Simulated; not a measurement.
# LuAs: how the settings move a single-point run

How sensitive is a single-point run of LuAs to its settings? A reference run comes first, then one run with altered input.

Program: an electronic-structure code. Level of theory: reference: DFT, r2SCAN, all-electron PAW with datasets made for the crystal, scalar-relativistic. These are calculated values, not measurements.

### Step 1. Starting point

It takes space group Fm-3m (No. 225, cubic). Conventional cell: a = 5.600 Å, b = 5.600 Å, c = 5.600 Å, α = 90.00°, β = 90.00°, γ = 90.00°. Lu (site symmetry m-3m) has 6 As at 2.80 Å as nearest neighbours. As (site symmetry m-3m) is surrounded by 6 Lu at 2.80 Å.

Coordinates:

```
CELL_PARAMETERS angstrom
0.00000 2.79983 2.79983
2.79983 0.00000 2.79983
2.79983 2.79983 0.00000
ATOMIC_POSITIONS crystal
Lu 0.50000 0.50000 0.50000
As 0.00000 0.00000 0.00000
```

### Step 2. The reference run

The input, input.yaml:

```yaml
crystal:
  lattice:
    - [0.0, 2.7998321158, 2.7998321158]
    - [2.7998321158, 0.0, 2.7998321158]
    - [2.7998321158, 2.7998321158, 0.0]
  atoms:
    - { symbol: Lu, position: [0.5, 0.5, 0.5] }
    - { symbol: As, position: [0.0, 0.0, 0.0] }
kpoints:
  mp_grid: { grid: [10, 10, 10] }
scf:
  occupations: { method: fermi_dirac, width: 0.08 }
hamiltonian:
  xc: r2scan
  pseudopotentials: { kind: all_electron, datasets: crystal }
output:
  forces: true
  stress: true
  eigenvalues: true
  efg: { contact_densities: true }
```

Started as:

```
$ dft run input.yaml --threads 1 --pin off --max-ram 2048MiB --backend cpu --events-out ev --progress --plain --runs-dir out
```

### Step 3. Variant: xc pbesol

input.yaml: that of step 2 with these lines changed.

```diff
@@ -13,3 +13,3 @@
 hamiltonian:
-  xc: r2scan
+  xc: pbesol
   pseudopotentials: { kind: all_electron, datasets: crystal }
```

Q: Predict the outcome of this session. Wanted: for each run, ending; energy change; pressure; gap; force.

As calculated:

| run | ending | energy change | pressure (GPa) | gap (eV) | force (eV/Å) | cycles | time |
| --- | --- | --- | --- | --- | --- | --- | --- |
| reference | converged | - | 3.8 | 0.00 | 0.00 | 11 | 18 s |
| 1: xc pbesol | converged | not comparable | 0.5 | 0.00 | 0.00 | 9 | 11 s |

Residual by cycle in the longest SCF loop of each run; runs are numbered as in the table. The quantity is the density residual dr2, in eV.

| cycle | reference | run 1 |
| --- | --- | --- |
| 1 | 1.26 | 1.18 |
| 2 | 0.0642 | 0.0842 |
| 3 | 0.293 | 0.0167 |
| 4 | 0.00148 | 0.00188 |
| 5 | 4.3e-5 | 4.7e-5 |
| 6 | 2.1e-4 | 1.0e-5 |
| 7 | 6.6e-5 | 2.1e-6 |
| 8 | 6.8e-7 | 1.0e-7 |
| 9 | 8.5e-8 | 9.9e-10 |
| 10 | 1.6e-9 | - |
| 11 | 7.7e-10 | - |

After a change of functional the difference of the totals has no physical meaning; the pressure goes from 3.8 to 0.5 GPa. At this fixed cell a lower pressure means that this functional prefers a smaller volume than the reference. Cost: 9 SCF cycles against 11, 11 s against 18 s.

Changed settings gave other datasets; differences in energy of a few meV/atom between such runs can come from the datasets alone.

Hardware for the timed runs behind this: one thread of Arm Neoverse V2. The hosts were shared, and the program was a development build.
